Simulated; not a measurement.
Here is a calculation.

input.yaml

```yaml
crystal:
  lattice:
    - [2.850347435, 0.0, 0.0]
    - [0.0, 2.850347435, 0.0]
    - [0.0, 0.0, 3.861]
  atoms:
    - { symbol: Ir, position: [0.0, 0.0, 0.0] }
    - { symbol: Nb, position: [0.5, 0.5, 0.5] }
hamiltonian:
  xc: pbe
  pseudopotentials: { kind: paw }
kpoints:
  mp_grid: { grid: [9, 9, 7] }
scf:
  occupations: { method: fermi_dirac, width: 0.05 }
basis:
  ecutwfc: "300 eV"
output:
  forces: true
  stress: true
  eigenvalues: true
```

Potentials or basis: built-in PAW.

The run is started by

```bash
$ dft run input.yaml --threads 2 --pin off --max-ram 5632MiB --backend cpu --events-out ev --progress --plain --runs-dir out
```

Task: Predict the band gap on the k mesh.

Result: None (metal or under the smearing width).

Task: What does it give for the pressure?

Result: 5.7 GPa.

Stress tensor (GPa, compression positive):
```
4.92 0.00 0.00
0.00 4.92 0.00
0.00 0.00 7.20
```

Caveat: the pressure holds a Pulay correction of +10.1 GPa for the finite cutoff; the cutoff lies under the one recommended for these potentials. The run has no spin-orbit coupling, so splittings on Ir are missing.

The PBE single point behind this (2 atoms in its input) took 0.81 s of wall time on 2 threads of Arm Neoverse V1, with a peak memory of 0.29 GiB. The host was shared, and the program was a development build.
